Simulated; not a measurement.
# VPO5: checking a database structure before trusting its electric field gradients

The cell is a Materials Project structure (computed, not necessarily an observed phase).

```
V P O
1.0
     7.57808    0.00000    0.00000
     0.00000    6.16315    0.00000
     0.00000    0.00000    7.07199
V P O
4 4 20
Direct
  0.67085 0.25000 0.73423
  0.82915 0.75000 0.23423
  0.17085 0.25000 0.76577
  0.32915 0.75000 0.26577
  0.61977 0.75000 0.61989
  0.88023 0.25000 0.11989
  0.11977 0.75000 0.88011
  0.38023 0.25000 0.38011
  0.54917 0.25000 0.49699
  0.62551 0.55096 0.74727
  0.62551 0.94904 0.74727
  0.63069 0.75000 0.15818
  0.71587 0.25000 0.99043
  0.78413 0.75000 0.49043
  0.86931 0.25000 0.65818
  0.87449 0.05096 0.24727
  0.87449 0.44904 0.24727
  0.95083 0.75000 0.99699
  0.04917 0.25000 0.00301
  0.12551 0.55096 0.75273
  0.12551 0.94904 0.75273
  0.13069 0.75000 0.34182
  0.45083 0.75000 0.50301
  0.28413 0.75000 0.00957
  0.36931 0.25000 0.84182
  0.37449 0.05096 0.25273
  0.37449 0.44904 0.25273
  0.21587 0.25000 0.50957
```

Atoms are numbered from 1 in the order listed; like atoms form one site, named after its first atom.

Level of theory: DFT, PBE, plane waves and PAW, scalar-relativistic, 420 eV cutoff, Γ-centred 3×4×3 k-points, Fermi–Dirac smearing 0.02 eV.

(1) Do the atoms and the cell lie near the calculated equilibrium?

## Answers

(1) Not quite. The largest force is 0.67 eV/Å, on atom 14 (O: 1 P at 1.55 Å, 1 V at 1.84 Å, angle 137°), and the pressure is 5.6 GPa. Relaxing the atoms is still advisable, since electric field gradients respond to shifts of a few hundredths of an ångström.

Time and hardware: the run behind this (28 atoms in its input) needed 57 s (wall time) on one thread of Arm Neoverse V2. Command: `dft run input.yaml --threads 1 --pin off --max-ram 2560MiB --backend cpu --events-out ev --progress --plain --runs-dir out`. The host was shared with other jobs. The program was a development build.
